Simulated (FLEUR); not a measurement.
Crystal: LuSb.

```xyz
2
Lattice="0.0000 3.0393 3.0393 3.0393 0.0000 3.0393 3.0393 3.0393 0.0000" Properties=species:S:1:pos:R:3 pbc="T T T"
Lu    0.0000    0.0000    0.0000
Sb    3.0393    3.0393    3.0393
```

The cell is a database's computed one.

| Item | Value |
| --- | --- |
| Program | FLEUR MaX-R8.1 (later development tree) |
| Task | single point |
| Functional | PBE |
| Potentials or basis | all-electron |
| Basis | FLAPW |
| Kmax | 4.12 1/bohr |
| k mesh | 8 × 8 × 8 |
| Occupations | fermi-dirac, width 0.05 eV |
| Spin | no spin polarisation |
| Gmax | 12.8 1/bohr |
| Muffin-tin radii | Lu 2.66, Sb 2.38 bohr |
| lmax | Lu 11, Sb 10 |
| Local orbitals a species | Lu 4, Sb 6 |
| Max iterations | 60 |
| Mixing factor | 0.05 |
| Mixer | Anderson |
| Mixer history | 15 |
| Density convergence | 1e-05 me/bohr^3 |

On this cell: largest force zero by symmetry; band gap on the k mesh none (metal or under the smearing width).

The same run follows on a disturbed copy (atoms moved at random, drawn with an rms of 0.05 Å):

```
Lu Sb
1.0
     0.00000    3.03933    3.03933
     3.03933    0.00000    3.03933
     3.03933    3.03933    0.00000
Lu Sb
1 1
Direct
  0.00098 0.99468 0.00556
  0.49216 0.50005 0.50935
```

Problem. What changes?

Solution. The energy (extrapolated to zero smearing) moves by +1.4 meV/atom; largest force 0.169 eV/Å; band gap on the k mesh none (metal or under the smearing width).

Forces on the atoms (eV/Å):
```
Lu   0.141 -0.077 -0.053
Sb  -0.141  0.077  0.053
```

Of two timed runs behind this (PBE single point; inputs of 2 atoms), the shorter took 81 s of wall time and the longer 30 min, on one thread of Arm Neoverse V2. Launch command: `inpgen -f crystal.txt -profile fastHighL; fleur_MPI`. The hosts were shared with other jobs.
